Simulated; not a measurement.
## LaAl2Ge2: relax at fixed volume, r2SCAN + D3(BJ)-ATM (computed with an electronic-structure code, plane waves, PAW)

```cif
data_structure
_symmetry_space_group_name_H-M 'P-3m1'
_symmetry_Int_Tables_number 164
_cell_length_a 4.2783
_cell_length_b 4.2783
_cell_length_c 7.0203
_cell_angle_alpha 90.000
_cell_angle_beta 90.000
_cell_angle_gamma 120.000
_cell_volume 111.28
loop_
_atom_site_label
_atom_site_type_symbol
_atom_site_symmetry_multiplicity
_atom_site_Wyckoff_symbol
_atom_site_fract_x
_atom_site_fract_y
_atom_site_fract_z
_atom_site_occupancy
La1 La 1 a 0.00000 0.00000 0.00000 1
Al1 Al 2 d 0.33333 0.66667 0.63576 1
Ge1 Ge 2 d 0.33333 0.66667 0.27182 1
```

Run with:

```bash
dft run input.yaml --threads 8 --pin off --max-ram 12288MiB --backend cpu --events-out ev --progress --plain --runs-dir out
```

The input:

```yaml
crystal:
  lattice:
    - [4.2782667828, 0.0, 0.0]
    - [-2.1391333914, 3.705087718, 0.0]
    - [0.0, 0.0, 7.0203494562]
  atoms:
    - { symbol: La, position: [0.0, 0.0, 0.0] }
    - { symbol: Al, position: [0.3333333333, 0.6666666667, 0.6357635838] }
    - { symbol: Al, position: [0.6666666667, 0.3333333333, 0.3642364162] }
    - { symbol: Ge, position: [0.3333333333, 0.6666666667, 0.2718166791] }
    - { symbol: Ge, position: [0.6666666667, 0.3333333333, 0.7281833209] }
basis:
  ecutwfc: 500
  ecutrho_ratio: 4
kpoints:
  mp_grid: { grid: [6, 6, 4] }
hamiltonian:
  xc: r2scan
  dispersion: d3bjatm
scf:
  occupations: { method: gaussian, width: 0.05 }
output:
  forces: true
  stress: true
  eigenvalues: true
relax:
  f_tol: 0.01
  max_steps: 40
  cell: { stress_tol: 0.1, fix: [volume] }
```

Output (shortened):

```
Engine: dft, aarch64-unknown-linux-gnu
Crystal: 5 atoms, lattice volume = 111.282 Å³
Basis set: ecut = 500 eV, 2803 PW (Γ), exchange–correlation on 128×128×216 points (64 copies of the dense FFT grid, shifted against one another)
Bands: 28, of which v1, the nominal top of the filled ones, is band 23 counted from 1 (22 counted from 0)
Symmetry: 12 space group operations
Space group: P-3m1 (ITA 164), of the structure as read, at distance tolerance 4.8e-5 Å
k-points: 24 of 144
Initial wavefunctions: pseudopotential atomic-orbital guess
Functional: x = r2scan, c = r2scan; τ floored in thin density (d = 2e-4 eV/Å³)
SCF iter   1: F=—  HF=-15954.733522 eV  |F-HF|=—  |Δ(HF+E_count)|=         —  Δρ=6.70e-3  dr2=7.90e-2  dr2_τ=1.78e-2  ethr=1.77e-3  ⟨swp⟩=6.3  Hψ=2990  notcnv=0
[…]
Internal energy: -15954.798061 eV  (E = F + TS)
E sigma→0 (E₀):  -15954.799136 eV
Entropy (-TS):   -0.002150 eV (-0.430 meV/atom)
Fermi energy:    9.915708 eV
--- Forces (eV/Å), atoms counted from 1 ---
  atom   1  La    -0.00000000    -0.00000000     0.00000000
  atom   2  Al     0.00000000    -0.00000000     0.00216812
  atom   3  Al     0.00000000     0.00000000    -0.00216812
  atom   4  Ge     0.00000000    -0.00000000     0.00223889
  atom   5  Ge     0.00000000     0.00000000    -0.00223889
--- Stress (GPa, compression-positive) ---
       -0.036503       0.000000       0.000000
        0.000000      -0.036503      -0.000000
       -0.000000      -0.000000       0.007444
  P = ⅓ Tr σ = -0.0219 GPa (-0.219 kbar)
--- Relaxed structure (2 steps of the walk, 2 accepted, 1 SCFs on fresh bases) ---
  F+E_penalty+E_count = -15954.80021150 eV   max|allowed force component| = 2.239e-3 eV/Å   (the final SCF, on the basis selected at the relaxed cell)
  cell:  # Å, volume = 111.2820 Å³
    - [4.276496055381145, 4.568097708804328e-34, 2.2840488544021635e-34]
    - [-2.1382480276905724, 3.7035542231440153, 5.677421269899836e-20]
    - [3.7479713040704233e-34, 1.0757500053436753e-19, 7.026164356266185]
  atoms:
    - { symbol: La, position: [7.270629125066699e-36, -3.4653789436833394e-36, 6.1774826409987015e-21] }
    - { symbol: Al, position: [0.3333333333333333, 0.6666666666666666, 0.6357000119419032] }
    - { symbol: Al, position: [0.6666666666666665, 0.3333333333333333, 0.36429998805809677] }
    - { symbol: Ge, position: [0.3333333333333333, 0.6666666666666666, 0.2715972769748812] }
    - { symbol: Ge, position: [0.6666666666666665, 0.3333333333333333, 0.7284027230251188] }
```

In short: gap on the mesh zero (metallic on this mesh); pressure 0.0 GPa; dispersion energy -0.723 eV a cell; final cell a = 4.276 Å, b = 4.276 Å, c = 7.026 Å, α = 90.00°, β = 90.00°, γ = 120.00°.

Time: 6.3 s on 8 threads of Arm Neoverse V1 (shared host), peak memory 0.84 GiB.

Caveats: spin–orbit coupling is left out; the cell typed comes from this study's own search for zero pressure.
